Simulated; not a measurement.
The cell is COD entry 9008831, as deposited and not checked against the literature; nothing was relaxed. It is an old determination, and later ones may differ.

A run on AlP: DFT, PBE, all-electron LAPW, scalar-relativistic. The input:

```yaml
crystal:
  lattice:
    - [0.0, 2.7255, 2.7255]
    - [2.7255, 0.0, 2.7255]
    - [2.7255, 2.7255, 0.0]
  atoms:
    - { symbol: Al, position: [0.0, 0.0, 0.0] }
    - { symbol: P, position: [0.75, 0.75, 0.75] }
kpoints:
  mp_grid: { grid: [13, 13, 13] }
scf:
  occupations: { method: fermi_dirac, width: 0.03 }
hamiltonian:
  xc: pbe
  pseudopotentials:
    kind: all_electron
    lapw: { basis_error: 0.00025, muffin_tin_radii: { P: 1.322, Al: 1.322 } }
output:
  forces: true
  stress: true
  eigenvalues: true
```

Did this run give a result to trust?

No. The program refused the input. The typed spheres overlap: twice 1.322 Å exceeds the shortest distance, 2.360 Å; smaller radii, or none typed, cure it. It says:
```
Error: `kind: all_electron` solves this crystal on LAPW (the input types lapw, or this build lists no dataset of some species for it), and no LAPW basis is found for it: the given muffin-tin radii of Al and P, or the smallest supported ones, add up to 2.644 Å, and 2.360 Å are free between these atoms; give smaller radii, or leave one out; where each species has a listed dataset, leave lapw and dirac_shells out and run without spin–orbit coupling, or set another kind (and leave the keys of all_electron out)
```
 The same cell converged in the base run, which differs by not having this change: all sphere radii typed as 1.322 A.
